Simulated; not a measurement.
HgSe (F-43m), two-dimensional strain map

These are results of DFT PBEsol, scalar-relativistic, plane waves, PAW, not measurements. The runs took a 420 eV cutoff, a Γ-centred 14×14×14 mesh and Gaussian smearing (0.15 eV). Spin–orbit coupling is left out, which can shift energies with elements as heavy as these. No spin polarisation. Energies are free energies at this smearing, counted from the undisturbed cell; pressure is positive in compression.

The starting cell (as given, not relaxed at this level; it stands at 1.7 GPa):

```
CELL_PARAMETERS angstrom
0.00000 3.03600 3.03600
3.03600 0.00000 3.03600
3.03600 3.03600 0.00000
ATOMIC_POSITIONS crystal
Hg 0.00000 0.00000 0.00000
Se 0.75000 0.75000 0.75000
```

The cell is strained by p along both x and y and by q along z, fractional coordinates fixed. Points are written (p, q).

Energy above the undisturbed cell in meV/atom (a dash: not computed):

| p \ q | -0.030 | 0.000 | 0.030 |
| --- | --- | --- | --- |
| -0.030 | 73.0 | 38.2 | 16.7 |
| 0.000 | 14.3 | 0.0 | -3.5 |
| 0.030 | -1.3 | 0.4 | – |

Pressure in GPa:

```csv
p \ q,-0.030,0.000,0.030
-0.030,8.5,5.9,3.6
0.000,3.6,1.7,0.0
0.030,0.0,-1.4,–
```

Time and hardware: 8 of the runs behind this (PBEsol single point; inputs of 2 atoms) took 9.9 to 24 s of wall time each (median 23 s), on one thread (processor not recorded). The program was a development build.
